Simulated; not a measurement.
# Lu2CCl2: a single-point run

Wanted: a converged single-point run for Lu2CCl2, and a check of what comes out. The structure is shown as the input types it.

Program: an electronic-structure code. Level of theory: density functional or hybrid calculation with the settings of its input, plane waves (as first typed). These are calculated values, not measurements.

1 further run of the same task is left out (for a known fault of the program).

### Step 1. The system as given

It takes space group R-3m (No. 166, trigonal). Conventional cell: a = 3.578 Å, b = 3.578 Å, c = 27.101 Å, α = 90.00°, β = 90.00°, γ = 120.00°. Lu (site symmetry 3m) has 3 C at 2.43 Å and 3 Cl at 2.69 Å as nearest neighbours. C (site symmetry -3m) has 6 Lu at 2.43 Å as nearest neighbours. Cl (site symmetry 3m) is surrounded by 3 Lu at 2.69 Å.

As a file:

```cif
data_structure
_symmetry_space_group_name_H-M 'P 1'
_symmetry_Int_Tables_number 1
_cell_length_a 9.2668
_cell_length_b 9.2668
_cell_length_c 9.2668
_cell_angle_alpha 22.260
_cell_angle_beta 22.260
_cell_angle_gamma 22.260
_cell_volume 100.13
loop_
_atom_site_label
_atom_site_type_symbol
_atom_site_fract_x
_atom_site_fract_y
_atom_site_fract_z
_atom_site_occupancy
Lu1 Lu 0.11909 0.11909 0.11909 1
Lu2 Lu 0.88091 0.88091 0.88091 1
C1 C 0.50000 0.50000 0.50000 1
Cl1 Cl 0.72227 0.72227 0.72227 1
Cl2 Cl 0.27773 0.27773 0.27773 1
```

### Step 2. The run

The input, input.yaml:

```yaml
crystal:
  lattice:
    - [1.7888171028, 1.0327740358, 9.0336395405]
    - [-1.7888171028, 1.0327740358, 9.0336395405]
    - [0.0, -2.0655480717, 9.0336395405]
  atoms:
    - { symbol: Lu, position: [0.1190886609, 0.1190886609, 0.1190886609] }
    - { symbol: Lu, position: [0.8809113391, 0.8809113391, 0.8809113391] }
    - { symbol: C, position: [0.5, 0.5, 0.5] }
    - { symbol: Cl, position: [0.7222671509, 0.7222671509, 0.7222671509] }
    - { symbol: Cl, position: [0.2777328491, 0.2777328491, 0.2777328491] }
kpoints:
  mp_grid: { grid: [6, 6, 6] }
hamiltonian:
  xc: pbe
scf:
  occupations: { method: fixed }
  n_extra_bands: 5
  max_iter: 88
output:
  forces: true
  stress: true
  eigenvalues: true
basis:
  ecutrho_ratio: 1
```

Run with:

```sh
$ dft run input.yaml --threads 4 --pin off --max-ram 4608MiB --backend cpu --events-out ev --progress --plain --runs-dir out
```

What happens when this is run?

This run ends as converged, with warnings (cutoff below recommended). Its log warns: «basis.ecutrho_ratio = 1 (ecutrho = 420 eV) is below the records' recommended 1680 eV»

In the input, basis.ecutrho_ratio is 1. The grid or cutoff for the density and potential is too coarse for the wavefunction basis: a density holds Fourier components up to twice the waves' wavevector.

The test: delete basis.ecutrho_ratio (the default then holds).

Run times: of two timed runs behind this (inputs of 5 atoms), the shorter took 4.7 s of wall time and the longer 6.6 s, on 4 threads of Arm Neoverse N1. For example: PBE single point, 4.7 s. The hosts were shared with other jobs. The program was a development build.
